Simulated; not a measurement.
# GdSi (FeB-type structure)

**The experiment.** The Crystallography Open Database holds a cell as deposited of orthorhombic GdSi (space group Pnma), temperature not stated (1990, doi:10.1107/S0108270189011820): axes, shortest first, 3.858, 5.753, 7.973 Å, 22.12 Å³/atom.

Level of theory: DFT, PBE+U (U_eff = 6 eV on Gd 4f), scalar-relativistic, collinear spin; plane waves to 420 eV with PAW datasets, 4×6×4 k-mesh, Gaussian smearing of 0.05 eV. The datasets are the program's generated set soft_2.

```cif
data_structure
_symmetry_space_group_name_H-M 'Pnma'
_symmetry_Int_Tables_number 62
_cell_length_a 7.9931
_cell_length_b 3.8836
_cell_length_c 5.7788
_cell_angle_alpha 90.000
_cell_angle_beta 90.000
_cell_angle_gamma 90.000
_cell_volume 179.38
loop_
_atom_site_label
_atom_site_type_symbol
_atom_site_symmetry_multiplicity
_atom_site_Wyckoff_symbol
_atom_site_fract_x
_atom_site_fract_y
_atom_site_fract_z
_atom_site_occupancy
Gd1 Gd 4 c 0.82120 0.25000 0.11513 1
Si1 Si 4 c 0.96368 0.25000 0.62442 1
```

The start was a prototype's sites filled with these elements; the Crystallography Open Database holds the compound in this structure.

Magnetic state: ferromagnetic, site spin moments Gd 7.15 μB.

The cell above was scaled in volume, and shape and atoms were relaxed at each volume within its symmetry. Energies are counted from the cell above.

| V (Å³/atom) | ΔE (meV/atom) | P from the stress (GPa) |
| --- | --- | --- |
| 21.190 | 19.73 | 5.39 |
| 21.526 | 10.15 | 3.77 |
| 21.974 | 2.45 | 1.79 |
| 22.423 | 0.00 | 0.00 |
| 22.871 | 2.29 | -1.61 |
| 23.320 | 8.87 | -3.07 |
| 23.992 | 25.87 | -4.99 |
| 24.665 | 50.33 | -6.63 |

Question: Do the energies and the pressures agree? Compare −ΔE/ΔV between neighbouring points (1 meV/Å³ = 0.1602 GPa) with the mean of their pressures.

Answer: 
| interval (Å³/atom) | −ΔE/ΔV (GPa) | mean P (GPa) |
| --- | --- | --- |
| 21.19 to 21.53 | 4.6 | 4.6 |
| 21.53 to 21.97 | 2.8 | 2.8 |
| 21.97 to 22.42 | 0.9 | 0.9 |
| 22.42 to 22.87 | -0.8 | -0.8 |
| 22.87 to 23.32 | -2.3 | -2.3 |
| 23.32 to 23.99 | -4.0 | -4.0 |
| 23.99 to 24.67 | -5.8 | -5.8 |
They differ by 0.02 GPa at most.

Question: What do the two routes give for V0, B0 and B0′?

Answer: A third-order Birch–Murnaghan fit of the energies: V0 = 22.42 Å³/atom, B0 = 85 GPa, B0′ = 4.1. A polynomial of P in ln V, with B = −dP/d ln V at P = 0: V0 = 22.42 Å³/atom, B0 = 85 GPa, B0′ = 4.1.

B0·V0 = 84.7 GPa × 22.42 Å³ = 11.85 eV/atom sets the scale: near the minimum ΔE ≈ ½ B0 V0 x², with x = V/V0 − 1, and a pressure of 0.8 GPa squeezes the volume by about 1 %. At the ends of the curve: x = −5.5 % predicts 17.9 meV/atom and the run gives 19.7; x = +10.0 % predicts 59.3 meV/atom and the run gives 50.3. The curve is steeper than the parabola on the compressed side and flatter on the expanded side: the bulk modulus rises with pressure.

**Against experiment.** PBE+U gives 3.884, 5.779, 7.993 Å and 22.42 Å³/atom, +1.4 % in volume (+0.5 % in length) from the database's cell. PBE tends to overestimate volumes, and a Hubbard U, which takes the open shell out of the bonding, usually adds to that.

These numbers lack spin–orbit coupling. The run wasn't fully tested for a lower electronic state. Site moments are of spin, integrated over atomic spheres.

Time and hardware: 8 of the runs behind this (inputs of 8 atoms) needed 90 s to 2 min of wall time each (median 96 s), on 4 threads of Arm Neoverse V2. Launch command: `dft run input.yaml --threads 4 --pin off --max-ram 8192MiB --backend cpu --events-out ev --progress --plain --runs-dir out`. The hosts were shared, and the program was a development build.
